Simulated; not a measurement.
The system is TiNi.

```xyz
4
Lattice="3.8219 0.0000 0.0000 0.0000 3.8219 0.0000 0.0000 0.0000 3.6362" Properties=species:S:1:pos:R:3 pbc="T T T"
Ni    0.0000    0.0000    0.0000
Ni    1.9110    1.9110    0.0000
Ti    1.9110    0.0000    1.8879
Ti    0.0000    1.9110    1.7483
```

The cell comes from a database or a generator and needn't be the stable form of this composition.

Program: an electronic-structure code. Alike in all runs: task band structure; potentials or basis all-electron LAPW, scalar-relativistic; spin collinear, ferromagnetic start; cell as given; k mesh 7 × 7 × 7; cutoff (eV) 258; smearing fermi-dirac 0.05 eV; basis error allowed 0.002 eV/atom.

**Question.** Order these runs on this cell by their pressure, lowest first.
A. level PBEsol
B. level r2SCAN
C. level LDA

**Answer.** C (-10.9 GPa), A (-5.2 GPa), B (-1.4 GPa).

Not every run made on this cell is shown here.

Run times: 3 timed runs behind this (inputs of 4 atoms) needed 30 to 44 s of wall time each, on 4 threads of Arm Neoverse V1. The hosts were shared, so the times are rough. The program was a development build.
